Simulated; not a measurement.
Stress against strain in YN

```
CELL_PARAMETERS angstrom
0.00000 2.43850 2.43850
2.43850 0.00000 2.43850
2.43850 2.43850 0.00000
ATOMIC_POSITIONS crystal
Y 0.00000 0.00000 0.00000
N 0.50000 0.50000 0.50000
```

Atom numbers follow the list: Y1, N2.

The cell comes from COD entry 9008768, which wasn't checked; take it as a given geometry.

Method: DFT, LDA, all-electron LAPW, scalar-relativistic.

Settings: a Γ-centred 9×9×9 k mesh, Fermi–Dirac smearing of 0.03 eV, basis error target 0.5 meV/atom, no spin polarisation.

The strain is applied along the Cartesian axes of the cell as listed (the other components stay zero). Fractional coordinates are held (clamped ions).

σ is the change of stress from the unstrained cell, whose pressure is -5.91 GPa (positive in compression); in σ tension is positive, so slopes are stress–strain coefficients at that pressure.

Only quantities that a quadratic follows smoothly over the whole series are listed; rougher ones are left out.

```
    εzz  σzz (GPa)  σxx (GPa)
-0.0300     -11.47      -2.47
-0.0100      -3.37      -0.79
 0.0000       0.00       0.00
 0.0100       2.97       0.76
 0.0200       5.56       1.48
 0.0300       7.82       2.18
```

Fit the series and read off the stiffness at zero strain.

Least-squares fits y = p0 + p1 x + p2 x² to the rows give σzz (GPa): p1 = 321, p2 = -2000; σxx (GPa): p1 = 77.5, p2 = -160. So C11 = 321 GPa and C12 = 77 GPa, which gives B = (C11 + 2 C12)/3 = 158 GPa.

One run, at εzz = -0.0200, is withheld. Predict its row.

The fits give -7.23, -1.61; the run gave -7.17, -1.62.

Run times: 7 timed runs behind this (inputs of 2 atoms) took 6.3 to 9 s of wall time each (median 8.4 s), on one thread of Intel Xeon 6975P-C (Granite Rapids). Launch command: `dft run input.yaml --threads 1 --pin off --max-ram 3072MiB --backend cpu --events-out ev --progress --plain --runs-dir out`. The hosts were shared, and the program was a development build.
